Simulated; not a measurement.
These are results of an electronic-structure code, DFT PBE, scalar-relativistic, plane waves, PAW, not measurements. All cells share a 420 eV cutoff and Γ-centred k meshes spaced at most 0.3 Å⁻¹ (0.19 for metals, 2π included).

All energies are static (0 K, no zero-point motion). Only the structures computed here compete, so a lower one can exist. Spin–orbit coupling is left out. No run is spin-polarised.

Q: Which of these relaxed structures of Ba2ZnBi2 is the lowest in energy?
A.

```xyz
5
Lattice="5.9525 0.0000 0.0000 -2.9762 5.1550 0.0000 0.0000 0.0000 9.0535" Properties=species:S:1:pos:R:3 pbc="T T T"
Ba    0.0000    3.4367    2.1949
Ba    2.9762    1.7183    6.8586
Zn    0.0000    0.0000    0.0000
Bi    0.0000    0.0000    2.6252
Bi    0.0000    0.0000    6.4283
```

B.

```xyz
5
Lattice="-3.4322 3.4322 7.0057 3.4322 -3.4322 7.0057 3.4322 3.4322 -7.0057" Properties=species:S:1:pos:R:3 pbc="T T T"
Ba    3.4322    0.0000    3.5029
Ba    0.0000    3.4322    3.5029
Zn    0.0000    0.0000    0.0000
Bi    0.0000    0.0000   11.4149
Bi    0.0000    0.0000    2.5965
```

C.

```xyz
10
Lattice="-3.6913 7.2652 3.5947 3.6913 -7.2652 3.5947 3.6913 7.2652 -3.5947" Properties=species:S:1:pos:R:3 pbc="T T T"
Ba    1.5445    1.9502    3.5947
Ba    2.1467    5.3150    0.0000
Ba    5.8380    1.9502    0.0000
Ba   -2.1467    5.3150    3.5947
Zn    3.6913    0.0000    1.7974
Zn    0.0000    7.2652    1.7974
Bi    1.5479    5.6137    3.5947
Bi    2.1434    1.6515    0.0000
Bi    2.1434   -1.6515    3.5947
Bi    1.5479    8.9167    0.0000
```

A: C. The Ibam (No. 72) one; the nearest of the others lies 296 meV/atom higher.

Time and hardware: 6 of the runs behind this (PBE cell relaxation) needed 53 s to 11 min of wall time each (median 64 s), on 1 to 2 threads of various AMD EPYC, Arm Neoverse and Intel Xeon processors (where recorded). Launch command of the longest: `dft run input.yaml --threads 1 --pin off --max-ram 2560MiB --backend cpu --events-out ev --progress --plain --runs-dir out`. Some hosts were shared, and the program was a development build.
